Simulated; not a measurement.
LiIn, DFT, PBEsol, PAW with the program's default frozen-core files, scalar-relativistic, run on 1 thread of Intel(R) Xeon(R) Platinum 8488C (Sapphire Rapids) on a shared host.

The cell is COD entry 1539527, as deposited and not checked against the literature; nothing was relaxed. It is an old determination, and later ones may differ. The listed cell was then made from it by scaling, straining or moving an atom.

Command: `dft run input.yaml --threads 1 --pin off --max-ram 4096MiB --backend cpu --events-out ev --progress --plain --runs-dir out`

```yaml
crystal:
  lattice:
    - [0.0, 3.3471430273, 3.3471430273]
    - [3.3471430273, 0.0, 3.3471430273]
    - [3.3471430273, 3.3471430273, 0.0]
  atoms:
    - { symbol: Li, position: [0.0, 0.0, 0.0] }
    - { symbol: Li, position: [0.25, 0.25, 0.25] }
    - { symbol: In, position: [0.5, 0.5, 0.5] }
    - { symbol: In, position: [0.75, 0.75, 0.75] }
kpoints:
  mp_grid: { grid: [9, 9, 9] }
scf:
  occupations: { method: fermi_dirac, width: 0.03 }
hamiltonian:
  xc: pbesol
  pseudopotentials: { kind: paw }
output:
  forces: true
  stress: true
  eigenvalues: true
  efg: { contact_densities: true }
```

**Question.** How large is the problem that the program sets up?

**Answer.** 35 irreducible k-points, 1459 plane waves at Γ, 20 bands.

**Question.** About how long does it take, and how much memory does it use?

**Answer.** 3.3 s of wall time for 7 SCF iterations, with a peak of 0.45 GiB. Times on shared machines scatter by tens of per cent.

**Question.** And the same cell and mesh by all-electron PAW (datasets made for this crystal), asked for forces, stress, eigenvalues, efg, on the same hardware?

**Answer.** 5.2 s, peak memory 0.47 GiB.
